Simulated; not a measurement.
Superlattices of relaxed bulk Au (P6_3/mmc, not its usual structure, 18.02 Å³/atom, gap on the mesh 0.00 eV) and Cd in the same structure; m/n counts planes of the exchanged element, first for Au. Cell and atoms are relaxed, and the formation energy counts from both relaxed end members.

The calculation used DFT PBE, scalar-relativistic, plane waves, PAW.

Cutoff 420 eV; k points 15×15×4 on the computed 4-atom cell (Γ-centred); Gaussian smearing, width 0.10 eV; no spin polarisation.

Start (3/1 along [001]):

```xyz
4
Lattice="2.9776 0.0000 0.0000 -1.4888 2.5787 0.0000 0.0000 0.0000 9.9834" Properties=species:S:1:pos:R:3 pbc="T T T"
Au    0.0000    1.7191    3.7438
Au    1.4888    0.8596    1.2479
Cd    0.0000    1.7191    8.7355
Au    1.4888    0.8596    6.2396
```

**Question.** What does the relaxation give?

**Answer.** The free energy falls by 9 meV/atom.

* formation energy (meV/atom): -48.4
* volume (Å³/atom): 18.59
* gap on the mesh (eV): 0

Relaxed structure:
```
CELL_PARAMETERS angstrom
2.98203 0.00000 0.00000
-1.49101 2.58251 0.00000
0.00000 0.00000 9.65799
ATOMIC_POSITIONS crystal
Au 0.33333 0.66667 0.37500
Au 0.66667 0.33333 0.12520
Cd 0.33333 0.66667 0.87500
Au 0.66667 0.33333 0.62480
```

Spin-orbit coupling is left out, which matters for the bands of heavy elements.

Small energy differences in metals hang on the k mesh (about 10 mJ/m² or 1 to 2 meV/atom on the mesh of the relaxation).

It took 97 s on 2 threads of Intel(R) Xeon(R) Platinum 8375C CPU @ 2.90GHz (Ice Lake), with other jobs on the host, peak memory 0.55 GiB.